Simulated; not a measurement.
# ¹¹⁹Sn Mössbauer parameters in SnS2

Cell: a structure deposited in the COD whose atoms were relaxed with PBE, the cell held.

```
CELL_PARAMETERS angstrom
3.60500 0.00000 0.00000
-1.80250 3.12202 0.00000
0.00000 0.00000 5.46000
ATOMIC_POSITIONS crystal
Sn 0.00000 0.00000 0.00000
S 0.66667 0.33333 0.72870
S 0.33333 0.66667 0.27130
```

Atoms are numbered from 1 in the order listed; like atoms form one site, named after its first atom.

Computed with an electronic-structure code: DFT, PBE, plane waves and PAW, scalar-relativistic, 420 eV cutoff, Γ-centred 14×14×8 k-points, Fermi–Dirac smearing 0.02 eV.

Isomer shifts (against SnO₂) follow from the electron density at the nucleus, δ = α(ρ − ρ₀), with α = 0.099 mm s⁻¹ a₀³ and ρ₀ = 183191.44 a₀⁻³ from a line fitted to 8 measured compounds at this level of theory (rms miss 0.12 mm/s). ΔE_Q = ½eQV_zz(1 + η²/3)^½ with Q = -0.132 b for the 23.9 keV state.

Problem. Give the isomer shift and quadrupole splitting of each Sn site.

Solution. 

| site | atoms | first shell | ρ − ρ₀ (a₀⁻³) | δ (mm/s) | ΔE_Q (mm/s) | η |
| --- | --- | --- | --- | --- | --- | --- |
| Sn | 1 | 6 S at 2.55 Å | 10.7 | 1.06 | -0.06 | 0.00 |

The shift of Sn is between ionic Sn(IV) and covalent tin.

At this cell the PBE pressure is 7 GPa, so with PBE the cell would grow if it were relaxed. Without spin–orbit coupling (the program notes it for Sn) the gradients can shift by some per cent, and by up to a factor of two, as the program warns.

The relaxation (5 steps) took 19 s of wall time (19 s of CPU time) and 0.56 GiB at its peak, on 1 thread of Intel Xeon 6975P-C (Granite Rapids) (x86_64; 16 cores open to the job, memory cap 3.0 GiB, no GPU), a shared host with a load of 0.6 a core.
